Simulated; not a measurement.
Runs of the program on MnAu. The structure is cubic, space group Pm-3m (No. 221). Conventional cell: a = 3.208 Å, b = 3.208 Å, c = 3.208 Å, α = 90.00°, β = 90.00°, γ = 90.00°. Au (site symmetry m-3m) has 8 Mn at 2.78 Å as nearest neighbours. Mn (site symmetry m-3m) is surrounded by 8 Au at 2.78 Å. The cell comes from a database or a generator and needn't be the stable form of this composition.

```tsv
task	level	cell	cutoff (eV)	smearing	points for each segment of the path	gap on the mesh (eV)	pressure (GPa)	moment (μB)	relaxed volume (Å³/atom)
relaxation of cell and atoms	PBE	relaxed	420	fermi-dirac 0.05 eV	-	none	0.0	4.07	16.59
band structure	r2SCAN	as given	500	fermi-dirac 0.05 eV	14	none	0.5	4.30	-
single point	PBE	as given	420	gaussian 0.012 eV	-	none	0.6	4.04	-
band structure	PBE	as given	420	fermi-dirac 0.05 eV	14	none	0.6	(a)	-
single point	PBE	as given	420	gaussian 0.011 eV	-	none	0.6	4.04	-
relaxation of cell and atoms	BLYP	relaxed	420	fermi-dirac 0.05 eV	-	none	0.0	4.12	(b)
```

Alike in all rows: potentials or basis built-in PAW; spin collinear, ferromagnetic start; k mesh 8 × 8 × 8.

Problem. Estimate the missing entries.

Solution. (a) 4.06; (b) 17.68.

Caveats: the plane-wave basis is chosen anew once the cell has moved, so the energies of steps on either side of that aren't comparable (some runs); spin-orbit coupling is left out, which moves the levels of the heavy elements (some runs); the PAW data sets come from PBE, with cores solved anew for the run's functional, which leaves a small shift of forces and pressure (some runs); the magnetic or orbital state may not be the lowest (some runs).

A k mesh can miss the band edges, and the runs leave out spin-orbit coupling on Au.

A gap of «none» marks a metal or a gap under the smearing width.

Wall time of the runs with 2 atoms in the input: PBE single point (2 runs), 5.7 to 6.2 s each; PBE band structure, 7.9 s; r2SCAN band structure, 15 s; PBE cell relaxation, 17 s; BLYP cell relaxation, 24 s. They ran on 2 threads of Intel Xeon at 2.5 GHz (Skylake/Cascade Lake). Launch command: `dft run input.yaml --threads 2 --pin off --max-ram 5632MiB --backend cpu --events-out ev --progress --plain --runs-dir out`. Each time covers all that its run computed. The hosts were shared, and the program was a development build.
